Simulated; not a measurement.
# BaTiO3 (P1): a series of runs

One crystal, BaTiO3, is run at these levels: PBE; tasks: relaxation of cell and atoms, single point.

All numbers are computed with an electronic-structure code; they aren't measurements. Logs are shortened: lines on timing, memory, paths and dates and some standing lists are left out, and cuts for length are marked.

### Step 1. The crystal as given

The typed cell holds 10 atoms: a = 5.655 Å, b = 5.655 Å, c = 5.670 Å, α = 60.09°, β = 60.09°, γ = 60.00°.

### Step 2. Relaxation of cell and atoms, PBE

input.yaml reads:

```yaml
crystal:
  lattice:
    - [2.82766816, -4.89766492, 0.0]
    - [5.65533632, 0.0, 0.0]
    - [2.82766816, -1.63255497, 4.63546322]
  atoms:
    - { symbol: Ba, position: [0.91779247, 0.96775091, 0.97383736] }
    - { symbol: Ba, position: [0.57742951, 0.65455723, 0.34893146] }
    - { symbol: Ti, position: [0.85544443, 0.70465259, 0.78240916] }
    - { symbol: Ti, position: [0.2254501, 0.19420324, 0.34593407] }
    - { symbol: O, position: [0.10783783, 0.46592468, 0.94251724] }
    - { symbol: O, position: [0.52682404, 0.06235204, 0.36075773] }
    - { symbol: O, position: [0.62664548, 0.39895374, 0.01956568] }
    - { symbol: O, position: [0.86136909, 0.0487807, 0.56098022] }
    - { symbol: O, position: [0.50457995, 0.98889507, 0.05291614] }
    - { symbol: O, position: [0.8179271, 0.5352298, 0.54825093] }
hamiltonian:
  xc: pbe
  pseudopotentials: { kind: paw }
kpoints:
  mp_grid: { grid: [6, 6, 6] }
scf:
  occupations: { method: fermi_dirac, width: 0.05 }
output:
  forces: true
  stress: true
  eigenvalues: true
relax:
  f_tol: 0.01
  max_steps: 40
  cell: { stress_tol: 0.05 }
```

Potentials or basis: built-in PAW.

Run with:

```sh
$ dft run input.yaml --threads 4 --pin off --max-ram 11264MiB --backend cpu --events-out ev --progress --plain --runs-dir out
```

Log:

```text
Warning: RAYON_NUM_THREADS=4 ignored (pool sized by the plan → 4); use --threads N
Engine: dft, aarch64-unknown-linux-gnu
Pseudopotentials: kind: paw
Pseudopotential: Ba, paw, valence charge 10, recommended cutoff 420 eV (normal), Ba.paw
Pseudopotential: Ti, paw, valence charge 12, recommended cutoff 420 eV (normal), Ti.paw
Pseudopotential: O, paw, valence charge 6, recommended cutoff 420 eV (normal), O.paw
Functional definition: PBE
  parameter kappa = 0.804
  parameter beta = 0.06672455060314922
  exchange = pbe_x(kappa = kappa, mu = beta*pi^2/3)
  correlation = pbe_c(beta = beta)
Crystal: 10 atoms, lattice volume = 128.393 Å³
Basis set: ecut = 420 eV, 2499 PW (Γ), exchange–correlation on 80×80×80 points (8 copies of the dense FFT grid, shifted against one another)
Bands: 50, of which v1, the nominal top of the filled ones, is band 40 counted from 1 (39 counted from 0)
Symmetry: 1 space group operations
Space group: P1 (ITA 1), of the structure as read, at distance tolerance 5.0e-5 Å
k-points: 112 of 216 (time reversal used)
Non-local potential: Ba, projectors of the file, l = 0: 3, l = 1: 2, l = 2: 2, l = 3: 2
Non-local potential: Ti, projectors of the file, l = 0: 3, l = 1: 2, l = 2: 3, l = 3: 1
Non-local potential: O, projectors of the file, l = 0: 2, l = 1: 2, l = 2: 1
PAW form: soft (Blöchl's): semilocal exchange-correlation on the pseudo side does not see the compensation charge
PAW one-centre angular grid: Ba, 194 points (default); XC on 64 Gauss nodes
PAW one-centre angular grid: Ti, 590 points (default); XC on 64 Gauss nodes
PAW one-centre angular grid: O, 110 points (default); XC on 64 Gauss nodes
Initial density: superposition of atomic densities (neutral atoms: chi_scale 0, normalization atom), corrected by the library's trained network
Initial wavefunctions: pseudopotential atomic-orbital guess
Functional: x = pbe(κ = 0.804, μ = 0.2195149727645171), c = pbe(β = 0.06672455060314922)
SCF iter   1: F=—  HF=-20294.376544 eV  |F-HF|=—  |Δ(HF+E_count)|=         —  Δρ=2.37e-2  dr2=6.74e-1  ethr=1.77e-3  ⟨swp⟩=7.2  Hψ=28011  notcnv=0  defer=60
preconditioner: auto → Resta (q_TF=auto, 2.521 Å⁻¹)  ε∞=6.1  [insulator: Δε(μ)=0.652 eV  Ē_g=11.433 eV  σ=0.050 eV  W_gap=1.00  n_scr=26 (ndim 8)  ℏωp=25.8 eV  f_vac=0.044  D(μ)=0.01/eV (n_scr^D=0)  ε∞_Penn≈6.1]
SCF iter   2: F=—  HF=-20294.325647 eV  |F-HF|=—  |Δ(HF+E_count)|=   5.09e-2  Δρ=2.18e-2  dr2=6.83e-1  ethr=8.43e-4  ⟨swp⟩=2.9  Hψ=9586  notcnv=0  defer=112
preconditioner: auto → Kerker (q_TF=auto, 2.521 Å⁻¹)  [metal: Δε(μ)=0.141 eV  Ē_g=11.241 eV  σ=0.050 eV  W_gap=0.50  n_scr=26 (ndim 8)  ℏωp=25.8 eV  f_vac=0.045  D(μ)=0.89/eV (n_scr^D=0)]
SCF iter   3: F=—  HF=-20294.282780 eV  |F-HF|=—  |Δ(HF+E_count)|=   4.29e-2  Δρ=1.01e-2  dr2=1.28e-1  ethr=8.43e-4  ⟨swp⟩=2.0  Hψ=6955  notcnv=0  defer=112
SCF iter   4: F=—  HF=-20294.271465 eV  |F-HF|=—  |Δ(HF+E_count)|=   1.13e-2  Δρ=3.97e-3  dr2=2.02e-2  ethr=1.60e-4  ⟨swp⟩=2.0  Hψ=7846  notcnv=0  defer=112
SCF iter   5: F=—  HF=-20294.269692 eV  |F-HF|=—  |Δ(HF+E_count)|=   1.77e-3  Δρ=1.37e-3  dr2=3.31e-3  ethr=2.53e-5  ⟨swp⟩=2.1  Hψ=10160  notcnv=0  defer=112
SCF iter   6: F=—  HF=-20294.269718 eV  |F-HF|=—  |Δ(HF+E_count)|=   2.51e-5  Δρ=7.00e-4  dr2=1.09e-3  ethr=4.14e-6  ⟨swp⟩=2.2  Hψ=8286  notcnv=0  defer=112
SCF iter   7: F=—  HF=-20294.269758 eV  |F-HF|=—  |Δ(HF+E_count)|=   4.04e-5  Δρ=4.36e-4  dr2=3.56e-4  ethr=1.36e-6  ⟨swp⟩=2.2  Hψ=7860  notcnv=0  defer=112
SCF iter   8: F=—  HF=-20294.269750 eV  |F-HF|=—  |Δ(HF+E_count)|=   8.28e-6  Δρ=1.67e-4  dr2=4.56e-5  ethr=4.44e-7  ⟨swp⟩=2.6  Hψ=8817  notcnv=0  defer=112
SCF iter   9: F=—  HF=-20294.269756 eV  |F-HF|=—  |Δ(HF+E_count)|=   6.04e-6  Δρ=1.19e-4  dr2=2.35e-5  ethr=5.70e-8  ⟨swp⟩=2.0  Hψ=8508  notcnv=0  defer=112
SCF iter  10: F=—  HF=-20294.269755 eV  |F-HF|=—  |Δ(HF+E_count)|=   3.48e-7  Δρ=4.46e-5  dr2=3.61e-6  ethr=2.94e-8  ⟨swp⟩=2.2  Hψ=7779  notcnv=0  defer=112
[... 3 lines left out ...]
SCF 1 converged in 13 iterations: F = -20294.269756 eV  dr2 = 5.88e-8
relax step   1: F+E_penalty+E_count = -20294.26975586 eV  Δ(F+E_penalty+E_count) = +0.000e0 eV  max|allowed force component| = 1.752e1 eV/Å  Δτ_max = 0.0000 Å  P = +64.744 GPa  Ω = 128.393 Å³  (13 SCF iters, dr2 threshold 1.00e-7 eV, accepted)
Crystal: 10 atoms, lattice volume = 136.013 Å³
[... 152 lines left out ...]
[... 1 line left out ...]
SCF iter   3: F=—  HF=-20319.264694 eV  |F-HF|=—  |Δ(HF+E_count)|=   5.41e-6  Δρ=3.95e-6  dr2=1.09e-9  ethr=3.94e-11  ⟨swp⟩=2.2  Hψ=9110  notcnv=0
iter 4 did not close the SCF: its close was put off for the readings that it lacked (scf_convergence_deferred on its scf_iter line)
SCF iter   4: F=-20319.264694 eV  HF=-20319.264694 eV  |F-HF|=2.84e-10  |Δ(HF+E_count)|=   1.37e-7  Δρ=2.22e-7  dr2=1.78e-11  ethr=1.36e-12  ⟨swp⟩=2.0  Hψ=9650  notcnv=0
iter 5 did not close the SCF: its close was put off for the readings that it lacked (scf_convergence_deferred on its scf_iter line)
SCF iter   5: F=-20319.264694 eV  HF=-20319.264694 eV  |F-HF|=0.00e0  |Δ(HF+E_count)|=  2.87e-10  Δρ=3.02e-8  dr2=1.34e-12  ethr=1.00e-12  ⟨swp⟩=1.0  Hψ=5600  notcnv=0
iter 6 did not close the SCF: its close was put off for the readings that it lacked (scf_convergence_deferred on its scf_iter line)
SCF iter   6: F=-20319.264694 eV  HF=-20319.264694 eV  |F-HF|=3.64e-12  |Δ(HF+E_count)|=    0.00e0  Δρ=7.73e-9  dr2=8.08e-14  ethr=1.00e-12  ⟨swp⟩=1.0  Hψ=5602  notcnv=0
iter 7 did not close the SCF: its close was put off for the readings that it lacked (scf_convergence_deferred on its scf_iter line)
SCF iter   7: F=-20319.264694 eV  HF=-20319.264694 eV  |F-HF|=3.64e-12  |Δ(HF+E_count)|=  7.28e-12  Δρ=1.56e-9  dr2=2.21e-15  ethr=1.00e-12  ⟨swp⟩=1.0  Hψ=5604  notcnv=0
SCF iter   8: F=-20319.264694 eV  HF=-20319.264694 eV  |F-HF|=7.28e-12  |Δ(HF+E_count)|=  7.28e-12  Δρ=5.00e-10  dr2=2.74e-16  ethr=1.00e-12  ⟨swp⟩=3.4  Hψ=13642  notcnv=0
SCF 13 converged in 8 iterations: F = -20319.264694 eV  dr2 = 2.74e-16
relax step  13: F+E_penalty+E_count = -20319.26469441 eV  Δ(F+E_penalty+E_count) = -1.215e-3 eV  max|allowed force component| = 9.818e-4 eV/Å  Δτ_max = 0.0000 Å  P = +0.021 GPa  Ω = 133.816 Å³  stress off target by 3.26e-2 GPa  SCF on the basis re-selected at this cell (its energy is not comparable with the rows above)  (8 SCF iters)
basis re-selected at this cell: Δ(F+E_penalty+E_count) = -1.215e-3 eV, ΔP = +0.007 GPa vs the last step (what re-selecting the basis moved, of the pressure what is left beyond the Pulay correction that the steps carried, after the strain that the cell walked since its last selection, with what the two solves' SCF thresholds leave and, on support functions, any second-order correction that the steps lacked; it is no measure of the basis error at this ecutwfc). This SCF's stress stands 3.26e-2 GPa from its target on what of the cell is left free (relax.cell.stress_tol is 5.00e-2 GPa) and its largest allowed force component is 9.82e-4 eV/Å (relax.f_tol is 1.00e-2 eV/Å): within both
SCF converged after 8 iterations
Free energy (F): -20319.264694 eV
Harris-Foulkes:  -20319.264694 eV  (|F-HF|=7.28e-12)
Internal energy: -20319.264694 eV  (E = F + TS)
E sigma→0 (E₀):  -20319.264694 eV
Fermi energy:    10.954642 eV
--- Per-component energies (eV) ---
  E_band       = -325.325374
  E_kinetic    = 1937.370408
  E_local      = -4364.882508  (includes V_loc(G=0)·N_el)
  E_nonlocal   = 407.835091
  E_hartree    = 1701.822575
  E_xc         = -981.696015
  E_vxc        = -1090.503681  (∫ρ·V_xc dr)
  E_paw        = -13489.503663  (= ΣΔE_a)
  E_vpaw       = -618.804596  (= ΣTr[D̂ρ^β])
  E_aug_tail   = 0.014762  (compensation charges beyond the density's cutoff)
  E_ewald      = -5530.225344
  E_smearing   = -0.000000  (= −TS)
  E_closure    = 0.000000  (closes the sum)
  Σ components = -20319.264694   (vs F -20319.264694, Δ=0.00e0)
--- Forces (eV/Å), atoms counted from 1 ---
  atom   1  Ba    -0.00077263    -0.00059552     0.00038189
  atom   2  Ba    -0.00034386    -0.00033203    -0.00029106
  atom   3  Ti    -0.00023186     0.00031737     0.00098178
  atom   4  Ti    -0.00053613    -0.00028579    -0.00028135
  atom   5  O     -0.00004588     0.00039040    -0.00055118
  atom   6  O      0.00052734     0.00003896    -0.00003283
  atom   7  O      0.00027130    -0.00006988    -0.00049814
  atom   8  O      0.00016614     0.00015040    -0.00001387
  atom   9  O      0.00072934     0.00034312     0.00010161
  atom  10  O      0.00023628     0.00004299     0.00020337
  max |Σ_I F_I| component: 2.25e-7 eV/Å
--- Stress (GPa, compression-positive) ---
        0.028035       0.006570      -0.003141
        0.006570       0.020742      -0.001910
       -0.003141      -0.001910       0.013788
  P = ⅓ Tr σ = 0.0209 GPa (0.209 kbar)
--- Band table (eV; the first three rows and the last of 112) ---
  k-point 0: bands = ["-46.5641", "-46.5621", "-22.8703", "-22.8700", "-22.8673", "-22.8322", "-22.8319", "-22.8296", "-15.0939", "-14.8792", "-7.0213", "-6.3595", "-6.3591", "-6.2166", "-6.1924", "-6.1919", "-0.8876", "-0.8871", "-0.8712", "-0.2667", "-0.2663", "-0.2660", "5.4901", "6.2168", "6.2171", "7.3132", "7.3135", "7.3768", "7.4849", "7.4850", "7.4854", "8.2808", "8.2813", "8.6340", "8.9846", "9.1335", "9.1335", "9.6049", "9.6059", "9.6376", "12.2647", "12.2664", "12.4541", "13.8473", "14.0643", "14.0649", "14.1905", "14.1907", "14.8085", "14.8106"]
[... 3 lines left out ...]
--- Relaxed structure (11 steps of the walk, 11 accepted, 2 SCFs on fresh bases) ---
  F+E_penalty+E_count = -20319.26469441 eV   max|allowed force component| = 9.818e-4 eV/Å   (the final SCF, on the basis selected at the relaxed cell)
  cell:  # Å, volume = 133.8157 Å³
    - [2.863181517524139, -4.95934309642359, 9.549346411654586e-5]
    - [5.756028482101815, 0.01712735384221675, -0.012665568713776696]
    - [2.8626885168734364, -1.6534893772775767, 4.675502078599066]
  atoms:
    - { symbol: Ba, position: [1.0067167349544361, 0.9883324902696895, 0.9982407294137586] }
    - { symbol: Ba, position: [0.5067173072424975, 0.48831298326229045, 0.49825987900511814] }
    - { symbol: Ti, position: [0.7638489277659354, 0.7169453933902824, 0.7553914059908069] }
    - { symbol: Ti, position: [0.26383808118248037, 0.21694638644713143, 0.2553972722881858] }
    - { symbol: O, position: [-0.006867381943401196, 0.5184736050751093, 0.9845954317249257] }
    - { symbol: O, position: [0.49312258222777516, 0.018449645165701883, 0.48459385353323137] }
    - { symbol: O, position: [0.5038049443587136, 0.518456104762549, -0.015389321461830597] }
    - { symbol: O, position: [1.003788421770839, 0.01847005631749868, 0.4845967031134274] }
    - { symbol: O, position: [0.4931610446341264, 1.018453401689394, -0.004791970107205077] }
    - { symbol: O, position: [0.9931693378065969, 0.5184599336203518, 0.49520600649958213] }
```

Run time: 4.4 min. Hardware: 4 threads of Arm Neoverse V2, shared host; peak memory 0.86 GiB.

Results:

```
Free energy                            : -20319.2647 eV
Relaxed volume                         : 13.38 Å³/atom
Relaxed cell                           : a = 5.727 Å, b = 5.756 Å, c = 5.726 Å, α = 60.18°, β = 60.00°, γ = 60.17°
Space group after relaxing (to 0.05 Å) : R3m (No. 160)
Energy gained by relaxing              : 2499.5 meV/atom
Ionic steps                            : 13
Pressure after relaxing                : 0.0 GPa
Band gap on the k mesh                 : 2.63 eV, direct
```

Step by step:
| step | energy change (eV) | largest force (eV/Å) | volume (Å³) |
| --- | --- | --- | --- |
| 1 | 0.0000 | 20.2787 | 128.39 |
| 2 | -11.3100 | 10.9180 | 136.01 |
| 3 | -18.3215 | 5.8223 | 141.02 |
| 4 | -21.9287 | 3.0076 | 141.50 |
| 5 | -23.9085 | 1.4064 | 137.56 |
| 6 | -24.8312 | 0.5063 | 132.60 |
| 7 | -24.9709 | 0.1142 | 132.87 |
| 8 | -24.9733 | 0.0143 | 133.31 |
| 9 | -24.9728 | 0.0157 | 133.52 |
| 10 | -24.9731 | 0.0004 | 133.45 |
| 11 | -24.9946 | 0.0005 | 133.45 |
| 12 | -24.9937 | 0.0011 | 133.82 |
| 13 | -24.9949 | 0.0011 | 133.82 |

Final structure:
```
Ba Ti O
1.0
     2.86318   -4.95934    0.00010
     5.75603    0.01713   -0.01267
     2.86269   -1.65349    4.67550
Ba Ti O
2 2 6
Cartesian
  11.4289 -6.6263 4.6549
  5.6879 -3.3285 2.3235
  8.4762 -5.0249 3.5228
  2.7353 -1.7270 1.1914
  5.7833 -1.5851 4.5969
  2.9053 -3.2465 2.2655
  4.3827 -2.4642 -0.0785
  4.3676 -5.7791 2.2656
  7.2605 -2.4204 -0.0353
  7.2455 -5.7354 2.3089
```

Levels at points of the mesh, in eV from the valence-band top:
```csv
k point,band 37,band 38,band 39,band 40,band 41,band 42,band 43,band 44
"(0.00, 0.00, 0.00)",-0.50,-0.03,-0.03,0.00,2.63,2.63,2.82,4.21
"(0.00, 0.00, -0.50)",-0.59,-0.59,-0.58,-0.58,3.29,3.29,3.61,3.61
"(0.00, -0.50, 0.00)",-0.73,-0.73,-0.53,-0.53,3.55,3.55,3.58,3.58
"(0.00, -0.50, -0.50)",-0.88,-0.84,-0.81,-0.06,2.77,3.77,3.87,3.88
"(-0.50, 0.00, 0.00)",-0.59,-0.59,-0.58,-0.58,3.29,3.29,3.61,3.61
"(-0.50, 0.00, -0.50)",-0.88,-0.84,-0.81,-0.06,2.77,3.77,3.87,3.88
"(-0.50, -0.50, 0.00)",-0.88,-0.84,-0.81,-0.06,2.77,3.77,3.87,3.88
"(-0.50, -0.50, -0.50)",-0.59,-0.59,-0.58,-0.58,3.29,3.29,3.61,3.61
```

Caveat: the plane-wave basis is chosen anew once the cell has moved, so the energies of steps on either side of that aren't comparable; the pressure holds a Pulay correction of +0.5 GPa for the finite cutoff; spin-orbit coupling is left out, which moves the levels of the heavy elements. A k mesh can miss the band edges.

### Step 3. Single point, PBE

Edit input.yaml of step 2 so:

```diff
@@ -23,2 +23,4 @@
   occupations: { method: fermi_dirac, width: 0.05 }
+basis:
+  ecutwfc: "250 eV"
 output:
@@ -27,5 +29,5 @@
   eigenvalues: true
-relax:
-  f_tol: 0.01
-  max_steps: 40
-  cell: { stress_tol: 0.05 }
+  write_density: true
+  write_potential: true
+  elf: true
+  volumetric_format: npy
```

Potentials or basis: built-in PAW.

Run with:

```sh
$ dft run input.yaml --threads 4 --pin off --max-ram 11264MiB --backend cpu --events-out ev --progress --plain --runs-dir out
```

Wall time 13 s (4 threads of Arm Neoverse V2, shared host); peak memory 0.56 GiB.

Results (log left out):

```yaml
Free_energy: -20281.0531 eV
Pressure: 65.4 GPa
Largest_force: 20.409 eV/Å
Band_gap_on_the_k_mesh: 0.35 eV, indirect (least direct gap 0.41 eV)
```

Forces on the atoms (eV/Å):
```
Ba    9.971  -9.388  -0.930
Ba  -17.548   3.614   9.775
Ti   -9.891   5.172  -1.541
Ti    1.754  10.960  -5.040
O    -0.451  -3.169   1.005
O     4.706  -7.560   7.914
O     4.215   2.153  -0.399
O     1.424  -1.091  -4.811
O     1.430  10.541  -8.671
O     4.390 -11.231   2.698
```

Stress tensor (GPa, compression positive):
```
 61.85  -2.41  -7.99
 -2.41  69.44 -22.09
 -7.99 -22.09  64.83
```

Levels at points of the mesh, in eV from the valence-band top:
```
              k point  band 37  band 38  band 39  band 40  band 41  band 42  band 43  band 44
   (0.00, 0.00, 0.00)    -2.17    -1.29    -0.54    -0.10     0.42     0.94     1.29     1.68
  (0.00, 0.00, -0.50)    -1.79    -1.57    -0.84    -0.36     0.65     1.08     1.35     1.56
  (0.00, -0.50, 0.00)    -2.13    -1.40    -0.33     0.00     0.41     1.06     1.29     1.66
 (0.00, -0.50, -0.50)    -2.15    -1.47    -0.64    -0.35     0.57     1.09     1.48     1.83
  (-0.50, 0.00, 0.00)    -2.18    -1.55    -0.87    -0.21     0.44     0.79     1.31     1.59
 (-0.50, 0.00, -0.50)    -1.97    -1.72    -0.87    -0.32     0.42     1.06     1.28     1.74
 (-0.50, -0.50, 0.00)    -2.26    -1.36    -0.52    -0.19     0.53     0.98     1.29     1.74
(-0.50, -0.50, -0.50)    -2.39    -1.28    -0.58    -0.17     0.35     0.95     1.19     1.59
```

Caveat: the pressure on the cell as given is tens of GPa; the pressure holds a Pulay correction of +78.2 GPa for the finite cutoff; spin-orbit coupling is left out, which moves the levels of the heavy elements; forces of over 1 eV/Å show positions far from the minimum, so gaps and moduli don't describe the material at rest; the cutoff lies under the one recommended for these potentials. As with any semilocal functional, this PBE gap is likely too small.

### Step 4. Single point, PBE

Edit input.yaml of step 3 so:

```diff
@@ -20,7 +20,5 @@
 kpoints:
-  mp_grid: { grid: [6, 6, 6] }
+  mp_grid: { grid: [10, 10, 10] }
 scf:
   occupations: { method: fermi_dirac, width: 0.05 }
-basis:
-  ecutwfc: "250 eV"
 output:
@@ -29,5 +27 @@
   eigenvalues: true
-  write_density: true
-  write_potential: true
-  elf: true
-  volumetric_format: npy
```

Run with:

```sh
$ dft run input.yaml --threads 4 --pin off --max-ram 11264MiB --backend cpu --events-out ev --progress --plain --runs-dir out
```

Wall time 1.9 min (4 threads of Arm Neoverse V2, shared host); peak memory 2.2 GiB.

The run converged. Its results:

* Free energy: -20294.2698 eV
* Pressure: 64.7 GPa
* Largest force: 20.279 eV/Å
* Band gap on the k mesh: 0.37 eV, indirect (least direct gap 0.44 eV)

Forces in eV/Å, atoms in the order of the input:
```
Ba    9.752  -9.635  -1.002
Ba  -17.522   3.473   9.598
Ti   -9.455   4.795  -1.334
Ti    2.166  10.911  -4.954
O    -0.398  -2.804   0.911
O     4.830  -7.192   8.121
O     4.373   2.276  -0.207
O     1.129  -1.099  -4.591
O     0.998  10.453  -8.935
O     4.127 -11.178   2.393
```

Stress tensor (GPa, compression positive):
```
 61.97  -2.60  -6.96
 -2.60  67.90 -21.23
 -6.96 -21.23  64.36
```

Levels at points of the mesh, in eV from the valence-band top:
```
              k point  band 36  band 37  band 38  band 39  band 40  band 41  band 42  band 43  band 44  band 45
   (0.00, 0.00, 0.00)    -2.62    -2.17    -1.31    -0.57    -0.12     0.42     0.94     1.29     1.65     2.26
  (0.00, 0.00, -0.50)    -2.55    -1.79    -1.59    -0.83    -0.36     0.68     1.09     1.37     1.58     2.22
  (0.00, -0.50, 0.00)    -2.44    -2.13    -1.40    -0.29     0.00     0.44     1.07     1.32     1.67     2.35
 (0.00, -0.50, -0.50)    -2.38    -2.12    -1.47    -0.63    -0.33     0.61     1.10     1.47     1.85     2.08
  (-0.50, 0.00, 0.00)    -2.51    -2.19    -1.54    -0.87    -0.21     0.46     0.82     1.32     1.61     1.99
 (-0.50, 0.00, -0.50)    -2.47    -1.95    -1.70    -0.87    -0.32     0.44     1.07     1.29     1.75     2.23
 (-0.50, -0.50, 0.00)    -2.78    -2.28    -1.35    -0.51    -0.18     0.56     1.00     1.30     1.76     2.30
(-0.50, -0.50, -0.50)    -2.58    -2.39    -1.29    -0.57    -0.15     0.37     0.98     1.22     1.61     2.36
```

Caveat: the pressure on the cell as given is tens of GPa; the pressure holds a Pulay correction of +0.5 GPa for the finite cutoff; spin-orbit coupling is left out, which moves the levels of the heavy elements; forces of over 1 eV/Å show positions far from the minimum, so gaps and moduli don't describe the material at rest. A k mesh can miss the band edges.

### Step 5. Overview

| task | cell | k mesh | cutoff (eV) | gap on the mesh (eV) | pressure (GPa) | largest force (eV/Å) |
| --- | --- | --- | --- | --- | --- | --- |
| relaxation of cell and atoms | relaxed | 6 × 6 × 6 | 420 | 2.63 | 0.0 | - |
| single point | as given | 6 × 6 × 6 | 250 | 0.35 | 65.4 | 20.41 |
| single point | as given | 10 × 10 × 10 | 420 | 0.37 | 64.7 | 20.28 |

Alike in all rows: level PBE; potentials or basis built-in PAW; no spin polarisation; smearing fermi-dirac 0.05 eV.

Caveats: spin-orbit coupling is left out, which moves the levels of the heavy elements; the pressure on the cell as given is tens of GPa (some runs); forces of over 1 eV/Å show positions far from the minimum, so gaps and moduli don't describe the material at rest (some runs); the plane-wave basis is chosen anew once the cell has moved, so the energies of steps on either side of that aren't comparable (some runs); the pressure holds a Pulay correction of +78.2 GPa for the finite cutoff (some runs); the cutoff lies under the one recommended for these potentials (some runs).

Total energies depend on the potentials used, so only differences within one code and one set of settings carry meaning.
